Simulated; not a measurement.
NaCrO₂ (R-3m); field of 200 T on the spins.

```
Na Cr O
1.0
     1.49540    0.86337    5.25411
    -1.49540    0.86337    5.25411
     0.00000   -1.72674    5.25411
Na Cr O
1 1 2
Direct
  0.50000 0.50000 0.50000
  0.00000 0.00000 0.00000
  0.26720 0.26720 0.26720
  0.73280 0.73280 0.73280
```

Geometry: a structure from the Materials Project; nothing is relaxed.

Functional, mesh and filling: PBE, 11×11×11 k mesh, Fermi–Dirac smearing of 0.05 eV. PAW means the program on its default frozen-core files. Site moments are integrated in spheres about the atoms. Start moments (μB): Cr2 2.4.

The self-consistent cycle went as follows.

| iteration | Harris–Foulkes energy less the last (meV) | density residual (eV) | M (μB) | ∫|m| (μB) |
| --- | --- | --- | --- | --- |
| 1 | 73.639 | 2.3e+00 | 2.9813 | 2.9928 |
| 2 | -31.803 | 1.3e+00 | 3.0000 | 3.0388 |
| 3 | 131.016 | 6.8e-02 | 3.0000 | 3.0542 |
| 4 | 88.171 | 1.6e-02 | 3.0000 | 3.0500 |
| 5 | 45.026 | 8.7e-03 | 3.0000 | 3.0500 |
| 6 | 22.466 | 7.1e-04 | 3.0000 | 3.0469 |
| 7 | 11.090 | 8.4e-05 | 3.0000 | 3.0459 |
| 8 | 5.546 | 1.3e-05 | 3.0000 | 3.0447 |
| 9 | 2.790 | 3.3e-06 | 3.0000 | 3.0440 |
| 10 | 1.415 | 1.9e-06 | 3.0000 | 3.0435 |
| 11 | 0.030 | 6.9e-06 | 3.0000 | 3.0417 |
| 12 | -0.005 | 3.1e-05 | 3.0000 | 3.0416 |
| 13 | 0.000 | 7.0e-07 | 3.0000 | 3.0414 |
| 14 | 0.000 | 3.1e-08 | 3.0000 | 3.0413 |
| 15 | 0.000 | 3.3e-09 | 3.0000 | 3.0412 |
| 16 | 0.000 | 6.2e-10 | 3.0000 | 3.0412 |
| 17 | 0.000 | 5.1e-12 | 3.0000 | 3.0412 |

Site moments (μB): Na1 0.00, Cr2 2.43, O3 0.03, O4 0.03. Cell moment 3.00 μB.

The runs typed with the search for lower states off end where their start leads. None of this fixes the real material's magnetic order: only patterns that fit the cell were computed, at zero temperature, with a functional that can overstate moments.

The run behind this (4 atoms in its input) took 12 s (wall time) on 2 threads of Arm Neoverse V2, with a peak memory of 0.47 GiB. The command was `dft run input.yaml --threads 2 --pin off --max-ram 6144MiB --backend cpu --events-out ev --progress --plain --runs-dir out`. The host was shared, so the time is rough. The program was a development build.
